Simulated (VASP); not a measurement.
A calculation with VASP 6.6.1 of CaIn (native input, structure from a POSCAR):

Contents of INCAR:

```
PREC = Accurate
ENCUT = 520
EDIFF = 1E-6
ISMEAR = 0
SIGMA = 0.05
LREAL = False
LASPH = True
NELM = 60
ALGO = Normal
ISIF = 2
LWAVE = False
LCHARG = False
```

File KPOINTS:

```
regular mesh
0
Gamma
  7 7 7
```

File POSCAR:

```
CaIn
1.0
    3.8433653200      0.0000000000      0.0000000000
    0.0000000000      3.8433653200      0.0000000000
    0.0000000000      0.0000000000      3.8433653200
In Ca
1 1
Cartesian
    1.9216826600      1.9216826600      1.9216826600
    0.0000000000      0.0000000000      0.0000000000
```

Potentials or basis: VASP PAW LDA potentials, release 54 (In_d, Ca_sv).

Command:

```bash
$ cat potpaw_LDA.54/In_d/POTCAR potpaw_LDA.54/Ca_sv/POTCAR > POTCAR
$ mpirun -np 1 vasp_std > vasp.out
```

The cell comes from a database or a generator and needn't be the stable form of this composition.

Question: Write the same calculation in another form: ASE script, structure from a CIF.

Answer: As run:

Contents of run.py:

```python
from ase.calculators.vasp import Vasp
from ase.dft.bandgap import bandgap
from ase.io import read

atoms = read('CaIn.cif', primitive_cell=True, subtrans_included=False)
calc = Vasp(
    directory='calc',
    xc='lda',
    pp='LDA',
    setups='recommended',
    pp_version='54',
    prec='Accurate',
    encut=520,
    ediff=1e-06,
    ismear=0,
    sigma=0.05,
    lreal=False,
    lasph=True,
    nelm=100,
    algo='Normal',
    isif=2,
    lwave=False,
    lcharg=False,
    kpts=[7, 7, 7],
    gamma=True,
)
atoms.calc = calc

print('energy (eV):', atoms.get_potential_energy())
print('free energy (eV):', atoms.get_potential_energy(force_consistent=True))
print('forces (eV/A):')
print(atoms.get_forces())
print('stress (eV/A^3, Voigt):', atoms.get_stress())
print('Fermi level (eV):', calc.get_fermi_level())
gap, top, bottom = bandgap(calc)
print('band gap (eV):', gap, 'from (spin, k, band)', top, 'to', bottom)
```

File CaIn.cif:

```cif
data_CaIn
_cell_length_a 3.84336532
_cell_length_b 3.84336532
_cell_length_c 3.84336532
_cell_angle_alpha 90.00000000
_cell_angle_beta 90.00000000
_cell_angle_gamma 90.00000000
_space_group_name_H-M_alt 'Pm-3m'
_space_group_name_Hall '-P 4 2 3'
_space_group_IT_number 221
loop_
_space_group_symop_operation_xyz
'x,y,z'
'-x,-y,-z'
'-y,x,z'
'y,-x,-z'
'-x,-y,z'
'x,y,-z'
'y,-x,z'
'-y,x,-z'
'x,-y,-z'
'-x,y,z'
'-y,-x,-z'
'y,x,z'
'-x,y,-z'
'x,-y,z'
'y,x,-z'
'-y,-x,z'
'z,x,y'
'-z,-x,-y'
'z,-y,x'
'-z,y,-x'
'z,-x,-y'
'-z,x,y'
'z,y,-x'
'-z,-y,x'
'-z,x,-y'
'z,-x,y'
'-z,-y,-x'
'z,y,x'
'-z,-x,y'
'z,x,-y'
'-z,y,x'
'z,-y,-x'
'y,z,x'
'-y,-z,-x'
'x,z,-y'
'-x,-z,y'
'-y,z,-x'
'y,-z,x'
'-x,z,y'
'x,-z,-y'
'-y,-z,x'
'y,z,-x'
'-x,-z,-y'
'x,z,y'
'y,-z,-x'
'-y,z,x'
'x,-z,y'
'-x,z,-y'
loop_
_atom_site_label
_atom_site_type_symbol
_atom_site_symmetry_multiplicity
_atom_site_Wyckoff_symbol
_atom_site_fract_x
_atom_site_fract_y
_atom_site_fract_z
_atom_site_occupancy
In1 In 1 b 0.5000000000 0.5000000000 0.5000000000 1
Ca1 Ca 1 a 0.0000000000 0.0000000000 0.0000000000 1
```

Potentials or basis: VASP PAW LDA potentials, release 54 (In_d, Ca_sv).

The run is started by

```bash
$ python run.py
```

Both were run:

|  | native input, structure from a POSCAR | ASE script, structure from a CIF |
| --- | --- | --- |
| Pressure | -3.2 GPa | -3.2 GPa |
| Band gap on the k mesh | none (metal or under the smearing width) | none (metal or under the smearing width) |

Keys that steer only the numerical path or the files written may differ.

Run times: of two timed runs behind this (LDA single point; inputs of 2 atoms), the shorter took 17 s of wall time and the longer 21 s, on one MPI rank of Intel Xeon Platinum 8375C (Ice Lake). The hosts were shared with other jobs.
